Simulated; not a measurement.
# TaRu (P4/mmm): further runs, part 2 of 2

## Step 5: Relaxation of cell and atoms, HSEsol

Contents of input:

```
crystal:
  lattice:
    - [3.053, 0.0, 0.0]
    - [0.0, 3.053, 0.0]
    - [0.0, 0.0, 3.389]
  atoms:
    - { symbol: Ta, position: [0.5, 0.5, 0.5] }
    - { symbol: Ru, position: [0.0, 0.0, 0.0] }
hamiltonian:
  xc:
    exchange: hjs_pbesol
    correlation: pbesol
    exx: { coeff: 0.25, omega: 0.207 }
  pseudopotentials: { kind: paw }
kpoints:
  mp_grid: { grid: [5, 5, 4] }
scf:
  occupations: { method: fermi_dirac, width: 0.05 }
output:
  forces: true
  stress: true
  eigenvalues: true
  write_density: true
  write_potential: true
  elf: true
  volumetric_format: npy
relax:
  f_tol: 0.01
  max_steps: 40
  cell: { stress_tol: 0.05 }
```

Potentials or basis: built-in PAW.

Log:

```text
GPUs: using 1 of 1 available (devices: 1).
Engine: dft, x86_64-unknown-linux-gnu
Pseudopotentials: kind: paw
Pseudopotential: Ta, paw, valence charge 13, recommended cutoff 420 eV (normal), Ta.paw
Pseudopotential: Ru, paw, valence charge 16, recommended cutoff 420 eV (normal), Ru.paw
Functional definition: unnamed
  parameter a_1 = 0.25
  parameter omega_1 = 0.207/angstrom
  exchange = pbe_x(mu = 0.12345679012345678) + (-a_1)*hjs_pbesol_x_sr(omega_1) + a_1*exact_x_sr(omega_1)
  correlation = pbe_c(beta = 0.046)
device memory: the entry about to start is reckoned to put 0.5 GiB on a device that reports 75.9 GiB free (of which the cap on the GPU budget leaves the run 18.0 GiB)
GPU FFT provider: cuFFT
GPU libraries: cuBLAS 13.8.2, cuFFT 12.4.0, cuSOLVER 12.3.4
Crystal: 2 atoms, lattice volume = 31.588 Å³
Basis set: ecut = 420 eV, 643 PW (Γ), exchange–correlation on 48×48×48 points (8 copies of the dense FFT grid, shifted against one another)
Bands: 19, of which v1, the nominal top of the filled ones, is band 15 counted from 1 (14 counted from 0)
Symmetry: 16 space group operations
Space group: P4/mmm (ITA 123), of the structure as read, at distance tolerance 3.2e-5 Å
k-points: 18 of 100
Non-local potential: Ta, projectors of the file, l = 0: 3, l = 1: 2, l = 2: 2, l = 3: 1
Non-local potential: Ru, projectors of the file, l = 0: 3, l = 1: 2, l = 2: 2, l = 3: 1
PAW form: soft (Blöchl's): semilocal exchange-correlation on the pseudo side does not see the compensation charge
PAW frozen core: Ta, regenerated for the run's functional, and the local potential with it (the file was generated under x = pbe(κ = 0.804, μ = 0.2195149727645171), c = pbe(β = 0.06672455060314922))
PAW frozen core: Ru, regenerated for the run's functional, and the local potential with it (the file was generated under x = pbe(κ = 0.804, μ = 0.2195149727645171), c = pbe(β = 0.06672455060314922))
PAW one-centre angular grid: Ta, 590 points (default); XC on 64 Gauss nodes
PAW one-centre angular grid: Ru, 590 points (default); XC on 64 Gauss nodes
Initial density: superposition of atomic densities (neutral atoms: chi_scale 0, normalization atom), corrected by the library's trained network
Initial wavefunctions: pseudopotential atomic-orbital guess
GPU buffer pool allocated for 13824 grid points (all kernels)
GPU transforms: local potential and band sums: pruned to the plane-wave sphere, on 24×24×24
Functional: x = pbesol(κ = 0.804, μ = 0.12345679012345678), c = pbesol(β = 0.046), warm-up for x = hjs_pbesol + 0.25 (exact − hjs_pbesol) at short range (ω = 0.207 Å⁻¹), c = pbesol(β = 0.046)
SCF iter   1: F=—  HF=-15623.624609 eV  |F-HF|=—  |Δ(HF+E_count)|=         —  Δρ=9.25e-3  dr2=3.02e-2  ethr=1.77e-3  ⟨swp⟩=5.2  Hψ=1271  notcnv=0
preconditioner: auto → none  [insulator: Δε(μ)=0.116 eV  Ē_g=5.641 eV  σ=0.050 eV  W_gap=0.52  n_scr=6 (ndim 8)  ℏωp=23.8 eV  f_vac=0.000  D(μ)=1.84/eV (n_scr^D=18)]
[... 306 lines left out ...]
hybrid SCF converged: 2 outer / 9 inner (+0 warm-up), last move |dexx| = 1.21e-11 eV, tail = 5.75e-12 eV
Stability not checked: this state was not tested for a lower state beside it, because the functional holds exact exchange (a hybrid, or Hartree-Fock), whose exchange loop this test does not read (fock_operator; see scf.lower_state_search)
Free energy (F): -15675.648914 eV
Frozen-core exchange: fock
Harris-Foulkes:  -15675.648914 eV  (|F-HF|=1.82e-12)
Internal energy: -15675.639288 eV  (E = F + TS)
E sigma→0 (E₀):  -15675.644101 eV
Entropy (-TS):   -0.009626 eV (-4.813 meV/atom)
Fermi energy:    21.978644 eV
--- Per-component energies (eV) ---
  E_band       = -214.729632
  E_kinetic    = 880.532083
  E_local      = -1871.800279  (includes V_loc(G=0)·N_el)
  E_nonlocal   = 362.122575
  E_hartree    = 627.193114
  E_xc         = -326.032932
  E_vxc        = -352.355745  (∫ρ·V_xc dr)
  E_exx        = -90.898409  (= α·E_x^exact, valence–valence)
  E_paw        = -11713.264925  (= ΣΔE_a)
  E_vpaw       = -305.817647  (= ΣTr[D̂ρ^β])
  E_aug_tail   = -0.000051  (compensation charges beyond the density's cutoff)
  E_ewald      = -3539.992372
  E_core_change = -3.498091  (= ΣΔE_core)
  E_smearing   = -0.009626  (= −TS)
  E_closure    = -0.000000  (closes the sum)
  Σ components = -15675.648914   (vs F -15675.648914, Δ=0.00e0)
--- Forces (eV/Å), atoms counted from 1 ---
  atom   1  Ta     0.00000000     0.00000000     0.00000000
  atom   2  Ru     0.00000000     0.00000000     0.00000000
  max |Σ_I F_I| component: 1.81e-25 eV/Å
--- Stress (GPa, compression-positive) ---
        0.009755       0.000000       0.000000
        0.000000       0.009755       0.000000
        0.000000       0.000000      -0.012259
  P = ⅓ Tr σ = 0.0024 GPa (0.024 kbar)
--- Band table (eV; the first three rows and the last of 18) ---
  k-point 0: bands = ["-55.3402", "-50.3263", "-23.9387", "-23.9087", "-23.9087", "-15.3254", "-15.1426", "-15.1426", "11.9489", "15.0119", "15.3052", "18.9561", "18.9561", "19.9420", "22.8006", "24.5432", "27.1771", "27.2510", "27.2510"]
  k-point 1: bands = ["-55.3370", "-50.3264", "-23.9550", "-23.9018", "-23.9018", "-15.4574", "-15.1539", "-15.1539", "13.2521", "15.8129", "16.0084", "19.2003", "19.2003", "20.2652", "21.2007", "23.8716", "24.8440", "24.8440", "26.4906"]
  k-point 2: bands = ["-55.3335", "-50.3265", "-23.9685", "-23.8946", "-23.8946", "-15.5881", "-15.1652", "-15.1652", "15.5551", "16.2141", "17.4439", "19.0096", "19.6082", "19.6082", "20.6501", "22.0064", "23.1328", "23.1328", "25.5882"]
  k-point 17: bands = ["-55.3021", "-50.2685", "-24.0917", "-24.0855", "-23.9458", "-15.6364", "-15.6231", "-15.4525", "17.0716", "17.1300", "17.6609", "18.5926", "18.6419", "18.6763", "21.4735", "23.1728", "26.2119", "26.8869", "30.2563"]
--- Relaxed structure (5 steps of the walk, 4 accepted, 1 SCFs on fresh bases) ---
  F+E_penalty+E_count = -15675.64891447 eV   max|allowed force component| = 3.877e-26 eV/Å   (the final SCF, on the basis selected at the relaxed cell)
  cell:  # Å, volume = 30.6765 Å³
    - [3.0099876245632067, 3.778234787867071e-34, 0.0]
    - [3.778234787867071e-34, 3.0099876245632067, 0.0]
    - [0.0, 0.0, 3.385918953374758]
  atoms:
    - { symbol: Ta, position: [0.5, 0.5, 0.5] }
    - { symbol: Ru, position: [6.702589472359772e-35, -4.928374612029244e-37, 0.0] }
```

rho_z.tsv:

```text
# z_ang	rho[e/angstrom^3]
# format = dft-planar-average/11
# lattice	3.009987625	0.000000000	0.000000000
# lattice	0.000000000	3.009987625	0.000000000
# lattice	0.000000000	0.000000000	3.385918953
# sites	2
# site	73	1.504993812	1.504993812	1.692959477
# site	44	0.000000000	-0.000000000	0.000000000
0.000000	1.583103e0
0.141080	1.528688e0
0.282160	1.357780e0
0.423240	1.089224e0
0.564320	8.039408e-1
0.705400	5.924436e-1
[... 16 lines left out ...]
3.103759	1.357780e0
3.244839	1.528688e0
```

v_z.tsv:

```text
# z_ang	v_es[eV]	v_tot[eV]
# format = dft-planar-average/11
# xc	{"exchange":"hjs_pbesol","correlation":"pbesol","exx":{"coeff":0.25,"omega":0.207}}
# density_cutoff_ev	1680
# datasets	Ta=:simpson_from_first_knot:soft:fock:shift=-1016877	Ru=:simpson_from_first_knot:soft:fock:shift=-789949
# lattice	3.009987625	0.000000000	0.000000000
# lattice	0.000000000	3.009987625	0.000000000
# lattice	0.000000000	0.000000000	3.385918953
# sites	2
# site	73	1.504993812	1.504993812	1.692959477
# site	44	0.000000000	-0.000000000	0.000000000
0.000000	2.440315e0	-9.264121e0
0.141080	3.234642e0	-8.410506e0
0.282160	5.404015e0	-6.054660e0
0.423240	8.401283e0	-2.750954e0
0.564320	1.149903e1	7.573732e-1
0.705400	1.378035e1	3.411613e0
[... 16 lines left out ...]
3.103759	5.404015e0	-6.054660e0
3.244839	3.234642e0	-8.410506e0
```

Wall time 42 s (1 × NVIDIA H100 80GB HBM3 with 2 threads of AMD EPYC 7R13 (Zen 3), shared host); peak memory 1.8 GiB.

Results:

```yaml
Free_energy: -15675.6489 eV
Relaxed_volume: 15.34 Å³/atom
Relaxed_cell: a = 3.010 Å, b = 3.010 Å, c = 3.386 Å, α = 90.00°, β = 90.00°, γ = 90.00°
Space_group_after_relaxing_to_0.05_Å: P4/mmm (No. 123)
Energy_gained_by_relaxing: 14.0 meV/atom
Ionic_steps: 5
Pressure_after_relaxing: 0.0 GPa
Band_gap_on_the_k_mesh: none (metal or under the smearing width)
```

The path:
```tsv
step	energy change (eV)	largest force (eV/Å)	volume (Å³)
1	0.0000	0.0000	31.59
2	-0.0268	0.0000	30.74
3	-0.0282	0.0000	30.66
4	-0.0283	0.0000	30.68
5	-0.0279	0.0000	30.68
```

Final structure:
```yaml
crystal:
  lattice:
    - [3.00999, 0.00000, 0.00000]
    - [0.00000, 3.00999, 0.00000]
    - [0.00000, 0.00000, 3.38592]
  atoms:
    - { symbol: Ta, position: [0.50000, 0.50000, 0.50000] }
    - { symbol: Ru, position: [0.00000, 0.00000, 0.00000] }
```

Levels at points of the mesh, in eV from the Fermi level:
```tsv
k point	band 11	band 12	band 13	band 14	band 15	band 16	band 17	band 18
(0.00, 0.00, 0.00)	-6.67	-3.02	-3.02	-2.04	0.82	2.56	5.20	5.27
(0.00, 0.00, -0.50)	-4.53	-2.97	-2.37	-2.37	-1.33	0.03	1.15	1.15
```

Caveat: the k mesh is coarse (spacing up to 0.46 Å⁻¹), so the values aren't converged, least of all with exact exchange; the plane-wave basis is chosen anew once the cell has moved, so the energies of steps on either side of that aren't comparable; the PAW data sets come from PBE, with cores solved anew for the run's functional, which leaves a small shift of forces and pressure. The run has no spin-orbit coupling, so splittings on Ta are missing.

## Step 6: Overview

```csv
task,level,spin,cell,k mesh,gap on the mesh (eV),pressure (GPa),relaxed volume (Å³/atom)
relaxation of cell and atoms,HSE06,off,relaxed,5 × 5 × 4,none,0.0,15.64
single point,HSE06,"SOC, no magnetisation",as given,4 × 4 × 4,none,-3.8,-
relaxation of cell and atoms,HSE03,off,relaxed,5 × 5 × 4,none,0.0,15.66
relaxation of cell and atoms,HSEsol,off,relaxed,5 × 5 × 4,none,0.0,15.34
```

Alike in all rows: potentials or basis built-in PAW; cutoff (eV) 420; smearing fermi-dirac 0.05 eV; the mesh is coarse, so values aren't converged.

Caveats: all runs use coarse meshes; the PAW data sets come from PBE, with cores solved anew for the run's functional, which leaves a small shift of forces and pressure; the plane-wave basis is chosen anew once the cell has moved, so the energies of steps on either side of that aren't comparable (some runs); the thresholds are loose for stress (some runs).

Total energies depend on the potentials used, so only differences within one code and one set of settings carry meaning.
